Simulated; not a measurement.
Density of states of Fe2As (P4/nmm, a = 3.671 Å, b = 3.671 Å, c = 5.777 Å, α = 90.00°, β = 90.00°, γ = 90.00°), in states per eV and primitive cell, averaged over bins of 0.4 eV. Computed with an electronic-structure code, DFT PBE, scalar-relativistic, plane waves, PAW.

Cutoff 420 eV; k points 10×10×6 on the computed 6-atom cell (Γ-centred); Gaussian smearing, width 0.10 eV; collinear spin from starting moments 0.97 0.97 2.73 2.73 0 0 μB.

The cell is relaxed at this level. The states (both spins) are summed by tetrahedra on a 15×15×9 mesh at the self-consistent density. Energies are bin centres; the table starts no lower than −8 eV and ends at 6 eV, or lower where the solved bands end.

It is a metal at this level.

| E − E_F (eV) | total | Fe 3d down | Fe 3d up | As 4p up | As 4p down | Fe 4s up | Fe 4s down |
| --- | --- | --- | --- | --- | --- | --- | --- |
| -7.35 | 0.31 | 0.01 | 0.03 | 0.13 | 0.04 | 0.07 | 0.02 |
| -6.95 | 1.58 | 0.06 | 0.17 | 0.55 | 0.34 | 0.25 | 0.15 |
| -6.55 | 4.43 | 0.31 | 0.58 | 1.27 | 1.15 | 0.47 | 0.43 |
| -6.15 | 2.24 | 0.29 | 0.23 | 0.38 | 0.83 | 0.11 | 0.26 |
| -5.75 | 1.09 | 0.12 | 0.21 | 0.32 | 0.23 | 0.08 | 0.06 |
| -5.35 | 2.56 | 0.20 | 0.65 | 0.80 | 0.52 | 0.16 | 0.12 |
| -4.95 | 4.00 | 0.32 | 1.37 | 1.18 | 0.76 | 0.13 | 0.13 |
| -4.55 | 6.17 | 0.61 | 2.51 | 1.72 | 1.00 | 0.08 | 0.13 |
| -4.15 | 4.83 | 1.72 | 0.48 | 0.32 | 2.08 | 0.02 | 0.11 |
| -3.75 | 2.92 | 0.72 | 0.98 | 0.10 | 0.98 | 0.04 | 0.03 |
| -3.35 | 5.72 | 0.18 | 4.62 | 0.24 | 0.29 | 0.19 | 0.01 |
| -2.95 | 5.64 | 0.18 | 4.62 | 0.32 | 0.17 | 0.11 | 0.04 |
| -2.55 | 9.53 | 2.82 | 5.75 | 0.21 | 0.12 | 0.08 | 0.22 |
| -2.15 | 8.36 | 3.08 | 4.39 | 0.14 | 0.29 | 0.04 | 0.13 |
| -1.75 | 6.60 | 2.12 | 3.79 | 0.23 | 0.17 | 0.03 | 0.04 |
| -1.35 | 8.58 | 3.41 | 4.31 | 0.31 | 0.09 | 0.08 | 0.04 |
| -0.95 | 7.93 | 2.97 | 4.29 | 0.22 | 0.08 | 0.06 | 0.04 |
| -0.55 | 8.29 | 3.84 | 3.84 | 0.25 | 0.09 | 0.04 | 0.02 |
| -0.15 | 4.88 | 3.85 | 0.58 | 0.15 | 0.10 | 0.01 | 0.02 |
| 0.25 | 6.71 | 4.64 | 1.21 | 0.38 | 0.07 | 0.08 | 0.07 |
| 0.65 | 9.00 | 6.18 | 1.64 | 0.64 | 0.10 | 0.10 | 0.05 |
| 1.05 | 5.60 | 3.76 | 0.77 | 0.51 | 0.19 | 0.06 | 0.06 |
| 1.45 | 3.72 | 2.00 | 0.51 | 0.51 | 0.37 | 0.04 | 0.07 |
| 1.85 | 3.71 | 1.87 | 0.35 | 0.46 | 0.55 | 0.04 | 0.12 |
| 2.25 | 2.33 | 0.90 | 0.28 | 0.45 | 0.43 | 0.03 | 0.06 |
| 2.65 | 1.89 | 0.71 | 0.16 | 0.25 | 0.50 | 0.06 | 0.06 |
| 3.05 | 1.08 | 0.39 | 0.04 | 0.02 | 0.33 | 0.11 | 0.05 |
| 3.45 | 1.32 | 0.28 | 0.08 | 0.07 | 0.25 | 0.26 | 0.11 |
| 3.85 | 1.48 | 0.11 | 0.10 | 0.15 | 0.08 | 0.39 | 0.17 |
| 4.25 | 2.31 | 0.20 | 0.11 | 0.20 | 0.17 | 0.45 | 0.39 |
| 4.65 | 2.13 | 0.16 | 0.08 | 0.15 | 0.18 | 0.37 | 0.39 |
| 5.05 | 1.83 | 0.16 | 0.06 | 0.10 | 0.17 | 0.27 | 0.38 |
| 5.45 | 1.73 | 0.09 | 0.08 | 0.12 | 0.10 | 0.35 | 0.24 |

The columns after the total are the main Löwdin projections on the occupied valence shells of the potentials; 6 others are left out. The rest of the total lies in those, in shells that are empty in the free atom, which aren't projected, and between the atoms.

Only parallel moments were tried here.

Only this magnetic start was tried.

Run times: 3 timed runs behind this took 16 s to 7.4 min of wall time each, on one thread of Intel Xeon at 2.5 GHz (Skylake/Cascade Lake), where recorded. Launch command of the longest: `dft run input.yaml --threads 1 --pin off --max-ram 2560MiB --backend cpu --events-out ev --progress --plain --runs-dir out`. Some hosts were shared, and the program was a development build.
